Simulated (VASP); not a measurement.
The system is MgO2.

```
CELL_PARAMETERS angstrom
4.82861 0.00000 0.00000
0.00000 4.82861 0.00000
0.00000 0.00000 4.82861
ATOMIC_POSITIONS crystal
Mg 0.00000 0.00000 0.00000
Mg 0.50000 0.00000 0.50000
Mg 0.50000 0.50000 0.00000
Mg 0.00000 0.50000 0.50000
O 0.58942 0.91058 0.08942
O 0.91058 0.08942 0.58942
O 0.08942 0.58942 0.91058
O 0.41058 0.41058 0.41058
O 0.58942 0.58942 0.58942
O 0.91058 0.41058 0.08942
O 0.08942 0.91058 0.41058
O 0.41058 0.08942 0.91058
```

The cell is a database's computed one.

* Program: VASP 6.6.1
* Task: relaxation of cell and atoms
* Functional: BEEF-vdW
* Potentials or basis: VASP PAW PBE potentials, release 64 (Mg, O)
* Cutoff: 600 eV
* k mesh: 6 × 6 × 6
* Occupations: fermi-dirac, width 0.05 eV
* Spin: no spin polarisation

At the start: pressure 6.7 GPa; volume 9.38 Å³/atom.

**Question.** How do energy, volume and symmetry change on relaxing?

**Answer.** Over 5 steps the energy falls by 8.9 meV/atom and the volume is 9.83 Å³/atom (+4.8 %); space group Pa-3 (No. 205, to 0.05 Å).

The path:
| step | energy change (eV) | largest force (eV/Å) | pressure (GPa) | volume (Å³) |
| --- | --- | --- | --- | --- |
| 1 | 0.0000 | 0.2233 | 6.73 | 112.58 |
| 2 | -0.0719 | 0.5315 | -2.02 | 119.12 |
| 3 | -0.0938 | 0.3075 | 0.67 | 116.91 |
| 4 | -0.1043 | 0.1375 | -0.24 | 118.38 |
| 5 | -0.1067 | 0.0009 | 0.01 | 117.93 |

Final structure:
```cif
data_structure
_symmetry_space_group_name_H-M 'P 1'
_symmetry_Int_Tables_number 1
_cell_length_a 4.9039
_cell_length_b 4.9039
_cell_length_c 4.9039
_cell_angle_alpha 90.000
_cell_angle_beta 90.000
_cell_angle_gamma 90.000
_cell_volume 117.93
loop_
_atom_site_label
_atom_site_type_symbol
_atom_site_fract_x
_atom_site_fract_y
_atom_site_fract_z
_atom_site_occupancy
Mg1 Mg 0.00000 0.00000 0.00000 1
Mg2 Mg 0.50000 0.00000 0.50000 1
Mg3 Mg 0.50000 0.50000 0.00000 1
Mg4 Mg 0.00000 0.50000 0.50000 1
O1 O 0.58926 0.91074 0.08926 1
O2 O 0.91074 0.08926 0.58926 1
O3 O 0.08926 0.58926 0.91074 1
O4 O 0.41074 0.41074 0.41074 1
O5 O 0.58926 0.58926 0.58926 1
O6 O 0.91074 0.41074 0.08926 1
O7 O 0.08926 0.91074 0.41074 1
O8 O 0.41074 0.08926 0.91074 1
```

Caveat: the PAW data sets were made with another functional, which shifts forces and pressure a little.

Run time: the BEEF-vdW cell relaxation behind this (12 atoms in its input) needed 5.4 min of wall time on one MPI rank of Intel Xeon 6975P-C (Granite Rapids). The command was `mpirun -np 1 vasp_std > vasp.out`. The host was shared with other jobs.
